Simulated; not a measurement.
# SO2

Computed with an electronic-structure code (plane waves, PAW, 420 eV cutoff): PBE, scalar-relativistic, no spin polarisation, 6×6×6 k-mesh, Gaussian smearing of 0.05 eV. The datasets are the program's generated set soft_2.

```xyz
6
Lattice="6.4528 0.0000 0.0000 0.0000 3.1135 3.3634 0.0000 -3.1135 3.3634" Properties=species:S:1:pos:R:3 pbc="T T T"
S     0.0000    0.0000    0.0260
S     3.2264    0.0000    3.3894
O     0.8481   -2.2017    4.1441
O     5.6048    2.2017    4.1441
O     2.3784    0.9118    4.1441
O     4.0745   -0.9118    4.1441
```

The chain of runs began from a measured cell (COD), expanded in volume. The relaxation kept the space group but changed the cell's proportions, one axis by 3 % at equal volume, so the results may not describe the measured structure. The database's entry of this formula in the relaxed cell's space group, Aea2, has axes of 5.940 × 6.070 × 6.140 Å and 18.45 Å³/atom (1952), the relaxed one 6.227 × 6.453 × 6.727 Å and 22.52.

The run above is the reference. The same cell was run again with other input settings; several of them aren't fit for production, so the rows show the settings' effect and aren't properties of the material.

| keys changed | outcome | ΔE (meV/atom) | P (GPa) | gap on the mesh (eV) | cell moment (μB) | largest force component (eV/Å) | SCF iterations | rough core-seconds | new warnings |
| --- | --- | --- | --- | --- | --- | --- | --- | --- | --- |
| none (reference) | converged | 0.0 | 0.0 | 2.97 | – | 0.000 | – | – | – |
| kpoints.mp_grid.shift: [0.5, 0.5, 0.5]; accuracy: "low"; scf.occupations.method: "gaussian" → "methfessel_paxton"; scf.occupations.width: 0.05 → 0.2 | converged | 0.0 | 0.0 | 3.03 | – | 0.001 | 7 | 10 | – |
| hamiltonian.pseudopotentials: {"kind": "paw", "source": "jth"} | converged | – | 0.0 | 2.96 | – | 0.023 | 8 | 17 | cutoff below recommended; radial quadrature taken |
| kpoints.mp_grid.shift: [0.5, 0.5, 0.5] | converged | 0.0 | 0.0 | 3.03 | – | 0.001 | 7 | 10 | – |
| scf.initial_density.chi_scale: 0.3 | converged | 0.0 | 0.0 | 2.97 | – | 0.001 | 8 | 14 | – |
| basis.ecutwfc: 420 → "22.0 Ry"; basis.xc_grid: 1 | converged | 313.8 | 0.2 | 2.97 | – | 0.132 | 7 | 11 | cutoff below recommended |
| scf.algorithm: "density_mixing"; scf.eigensolver.kind: "davidson"; basis.precision: "f64"; scf.mixing.preconditioner: "none" | converged | 0.0 | 0.0 | 2.97 | – | 0.001 | 7 | 18 | – |
| basis.ecutrho_ratio: 4 → 9; scf.convergence.dr2_threshold: 0.0001 | converged | 0.0 | 0.0 | 2.97 | – | 0.000 | 6 | 13 | force scf threshold loose; stress scf threshold loose |

ΔE is the energy with the smearing extrapolated to zero. It is left out where the change alters the Hamiltonian or the spin treatment. The varied runs start from atomic densities (corrected by the program's trained start where that serves), with the default search for lower states unless a row changes it.

Problem. What happens with these changes: basis.ecutrho_ratio: 4 → 12?

Solution. outcome converged, ΔE (meV/atom) 0.0, P (GPa) 0.0, gap on the mesh (eV) 2.97, largest force component (eV/Å) 0.001, SCF iterations 7, rough core-seconds 14.

Problem. What happens with these changes: scf.occupations.width: 0.05 → null; scf.occupations.method: "gaussian" → "tetrahedron_uncorrected"; scf.n_extra_bands: 4?

Solution. outcome converged, ΔE (meV/atom) 0.0, P (GPa) 0.0, gap on the mesh (eV) 2.97, largest force component (eV/Å) 0.001, SCF iterations 7, rough core-seconds 13, new warnings band table not solved further.

Changing scf.initial_density.chi_scale only steers the path to self-consistency, so the energy stays within 0.5 meV/atom.

Other pseudopotential files need their own cutoff; where it is too low, pressure and moments show the cutoff and not the files.

Of the reference: Kohn–Sham gaps of semilocal functionals lie under measured ones, often by a third or more. The structure is built of weakly bound units, and this functional has no dispersion term, so their spacing and all that hangs on it (volume, the soft elastic constants, low modes, dielectric constants) are poorly given.

Hardware used for the timed runs behind this: 4 threads of Arm Neoverse V2. The hosts were shared with other jobs. The program was a development build.
